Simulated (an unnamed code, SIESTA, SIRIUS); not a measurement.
## TiRh: programs and potentials compared

```
Rh Ti
1.0
     3.11520    0.00000    0.00000
     0.00000    3.11520    0.00000
     0.00000    0.00000    3.11520
Rh Ti
1 1
Direct
  0.00000 0.00000 0.00000
  0.50000 0.50000 0.50000
```

The cell comes from a database or a generator and needn't be the stable form of this composition.

Alike in all runs: task single point; functional PBEsol; k mesh 9 × 9 × 9; occupations fermi-dirac, width 0.05 eV; no spin polarisation; no spin-orbit coupling. Pressure is positive in compression and, in plane waves, holds the error of the finite cutoff.

```csv
program and potentials,plane-wave cutoff (eV),notes,pressure (GPa)
"SIRIUS, PseudoDojo 0.4.1 PBEsol standard (scalar relativistic)",1202,-,?
"unnamed code, all-electron LAPW, scalar-relativistic",-,-,-7.99
"SIESTA, files PseudoDojo sr-pbesol-0.4.1-standard, DZP (energy shift 0.003 Ry; two zetas on semicore shells)",-,atomic basis,-7.29
```

Problem. Estimate from the other rows what the run with SIRIUS, PseudoDojo 0.4.1 PBEsol standard (scalar relativistic) gave.

Solution. Pressure -7.92 GPa. The other rows, which needn't bracket it: pressure -7.99 to -7.29.

Wall times with 2 atoms in the input: PBEsol single point in the unnamed code, 11 s on one thread of Arm Neoverse V1. Each time covers all that its run computed. The hosts were shared with other jobs. The unnamed code was a development build.
